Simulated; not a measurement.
Crystal: PtS.

```xyz
4
Lattice="3.4945 0.0000 0.0000 0.0000 3.4945 0.0000 0.0000 0.0000 6.1163" Properties=species:S:1:pos:R:3 pbc="T T T"
Pt    0.0000    1.7472    0.0000
Pt    1.7472    0.0000    3.0581
S     0.0000    0.0000    1.5291
S     0.0000    0.0000    4.5872
```

The cell comes from a database or a generator and needn't be the stable form of this composition.

- Program: an electronic-structure code
- Task: single point
- Functional: PBE
- Potentials or basis: all-electron LAPW, scalar-relativistic
- Cutoff: 306 eV (chosen from the basis error)
- Basis error allowed: 0.001 eV/atom
- k mesh: 8 × 8 × 5
- Occupations: fermi-dirac, width 0.05 eV
- Spin: no spin polarisation

On this cell: pressure 2.6 GPa; largest force under 0.003 eV/Å; band gap on the k mesh 0.49 eV, direct.

The same run follows on a disturbed copy (atoms moved at random, drawn with an rms of 0.05 Å):

```xyz
4
Lattice="3.4945 0.0000 0.0000 0.0000 3.4945 0.0000 0.0000 0.0000 6.1163" Properties=species:S:1:pos:R:3 pbc="T T T"
Pt    0.1123    1.7994    0.0213
Pt    1.7274    0.0286    3.0617
S     0.0041   -0.0568    1.5447
S    -0.0660   -0.0155    4.6004
```

Q: What does the disturbed cell give?

A: The energy moves by +50.7 meV/atom; pressure 3.1 GPa; largest force 2.122 eV/Å; band gap on the k mesh 0.47 eV, direct.

Forces on the atoms (eV/Å):
```
Pt  -1.004 -1.850 -0.270
Pt  -0.573 -0.679  0.166
S    0.380  1.520  0.092
S    1.197  1.010  0.012
```

Stress tensor (GPa, compression positive):
```
 2.68 -0.46  2.30
-0.46  3.25  1.49
 2.30  1.49  3.47
```

Caveats: spin-orbit coupling is left out, which moves the levels of the heavy elements; an odd mesh through Γ misses points on the zone boundary, where band edges often lie.

The runs don't all hold the same shells in valence.

Of two timed runs behind this (PBE single point; inputs of 4 atoms), the shorter needed 32 s of wall time and the longer 7.2 min, on 2 threads of Arm Neoverse V1 or Arm Neoverse V2. Launch command: `dft run input.yaml --threads 2 --pin off --max-ram 6144MiB --backend cpu --events-out ev --progress --plain --runs-dir out`. The hosts were shared, and the program was a development build.
